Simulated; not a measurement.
**CrAgO2 under changes of volume**

One of the cells (11.903 Å³/atom); the others are scaled copies at fixed shape and fractional positions:

```
CELL_PARAMETERS angstrom
1.49250 0.86170 6.17000
-1.49250 0.86170 6.17000
0.00000 -1.72339 6.17000
ATOMIC_POSITIONS crystal
Ag 0.00000 0.00000 0.00000
Cr 0.50000 0.50000 0.50000
O 0.88810 0.88810 0.88810
O 0.11190 0.11190 0.11190
```

- Program: an electronic-structure code
- Functional: LDA
- Potentials or basis: built-in PAW
- Cutoff: 420 eV (not typed: the program's choice for these potentials)
- k mesh: 10 × 10 × 10
- Occupations: fermi-dirac, width 0.05 eV
- Spin: collinear spin, ferromagnetic start
- Starting moments: [0.0, 3.0, 0.0, 0.0] μB

```tsv
volume (Å³/atom)	energy over the lowest point (meV/atom)	pressure (GPa)	largest force (eV/Å)
11.189	0.00	1.4	0.526
11.427	1.02	-2.7	0.613
11.665	7.89	-6.4	0.694
11.903	19.93	-9.7	0.769
12.141	36.58	-12.6	0.839
12.379	?	?	?
12.617	81.52	-17.5	0.963
```

Problem. What does the run at 12.379 Å³/atom give?

Solution. Energy over the lowest point 57.24 meV/atom; pressure -15.2 GPa; largest force 0.904 eV/Å.

Worked out: A Birch-Murnaghan fit of order 3 (a polynomial in V^(-2/3)) to the other rows has its minimum at 11.27 Å³/atom with B0 = V·E''(V) = 202 GPa and B' = 4.8 at fixed shape and positions, which overstates the stiffness. It gives 57.26 meV/atom at 12.379 Å³/atom, against the run's 57.24, and -dE/dV = -15.2 GPa, against -15.2.

Energies are extrapolated to zero smearing.

Caveats: a cell with one magnetic atom can't hold antiferromagnetic order, which such compounds often take; the PAW data sets come from PBE, with cores solved anew for the run's functional, which leaves a small shift of forces and pressure.

Cost: 7 timed runs behind this (LDA single point; inputs of 4 atoms) took 7.7 to 11 s of wall time each (median 9.2 s), on 2 threads of AMD EPYC 7R43 (Zen 3). Launch command: `dft run input.yaml --threads 2 --pin off --max-ram 5632MiB --backend cpu --events-out ev --progress --plain --runs-dir out`. The hosts were shared, and the program was a development build.
